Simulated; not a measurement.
**Core-electron binding energies in Tl₂O₃**

Cell: a computed structure from the Materials Project (it need not be an observed phase), taken as it stands; a hole's nearest image is 9.2 Å away.

Space group Ia-3 (No. 206); a = 10.6173 Å.

| site | Wyckoff | site symmetry | x | y | z |
| --- | --- | --- | --- | --- | --- |
| Tl1 | 8a | .-3. | 0.0000 | 0.5000 | 0.0000 |
| Tl5 | 24d | 2.. | 0.7500 | 0.2170 | 0.0000 |
| O17 | 48e | 1 | 0.4043 | 0.1384 | 0.3668 |

One atom of each set is listed; the run and its k-mesh use a cell of 40 atoms with edges of 9.19, 9.19, 9.19 Å.

All values are calculated (DFT, PBE, plane waves and PAW, scalar-relativistic, 420 eV cutoff, Γ-centred 4×4×4 k-points, Fermi–Dirac smearing 0.05 eV), not measured.

Each value is a total-energy difference between the cell with one core hole and the ground state (ΔSCF), counted from the Fermi energy. 

(1) What binding energies does the calculation give for Tl 4f, O 1s?

Shifts between sites are good to a few tenths of an eV; absolute PBE values can be off by an eV or more, and the 3d and 4f lines of heavy atoms by several eV. Multiplets, satellites and widths aren't calculated.

The run took 23 min of wall time (89 min of CPU time) and 6.8 GiB at its peak, on 4 threads of Arm Neoverse V1 (aarch64; 8 cores open to the job, memory cap 8.0 GiB, no GPU), a shared host with a load of 0.4 a core.

## Answers

(1) 

| line | atom | first shell | E_B (eV) | shift from the lowest of its kind (eV) | j = l + ½ / j = l − ½ (eV) |
| --- | --- | --- | --- | --- | --- |
| Tl 4f | 1 | 6 O at 2.28 Å | 117.0 | 0.00 | 115.1 / 119.5 |
| Tl 4f | 5 | 6 O at 2.23–2.32 Å | 117.0 | 0.05 | 115.2 / 119.6 |
| O 1s | 17 | 4 Tl at 2.23–2.32 Å | 527.2 | – | – |

For p, d and f shells E_B is the weighted mean of the two lines, whose splitting comes from the free atom's Dirac orbitals.
